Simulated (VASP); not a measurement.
Runs of VASP 6.6.1 on EuS. Symmetry: Fm-3m, No. 225, cubic system. The conventional cell has a = 5.957 Å, b = 5.957 Å, c = 5.957 Å, α = 90.00°, β = 90.00°, γ = 90.00°. Eu (site symmetry m-3m) is surrounded by 6 S at 2.98 Å. Around S (site symmetry m-3m) lie 6 Eu at 2.98 Å. 

```tsv
task	level	cell	cutoff (eV)	smearing	gap on the mesh (eV)	pressure (GPa)	moment (μB)
relaxation of cell and atoms	RPBE	relaxed	600	fermi-dirac 0.05 eV	none	0.0	6.99
single point	PBE	as given	520	gaussian 0.011 eV	none	(a)	6.99
band structure	RPBE	as given	520	fermi-dirac 0.05 eV	-	-	6.99
band structure	BLYP	as given	520	fermi-dirac 0.05 eV	-	0.5	6.97
band structure	revPBE	as given	520	fermi-dirac 0.05 eV	-	-1.0	6.99
```

Alike in all rows: potentials or basis VASP PAW PBE potentials, release 64 (Eu, S); spin collinear, ferromagnetic start; k mesh 8 × 8 × 8.

Task: Fill in the values left out.

Result: (a) -2.8.

Caveats: spin-orbit coupling is left out, which moves the levels of the heavy elements; a cell with one magnetic atom can't hold antiferromagnetic order, which such compounds often take; without U or exact exchange the f levels are misplaced, which can close gaps and shift moments and volumes; the PAW data sets were made with another functional, which shifts forces and pressure a little (some runs).

A k mesh can miss the band edges, and the runs leave out spin-orbit coupling on Eu.

A gap of «none» marks a metal or a gap under the smearing width.

Wall-clock times with 2 atoms in the input: PBE single point, 56 s; RPBE cell relaxation, 2.6 min; RPBE band structure, 4.5 min; BLYP band structure, 4.8 min; revPBE band structure, 6.3 min. They ran on one MPI rank of AMD EPYC 9R45 (Zen 5). Launch command: `mpirun -np 1 vasp_std > vasp.out`. The times give a sense of scale, and aren't a controlled comparison. The hosts were shared with other jobs.
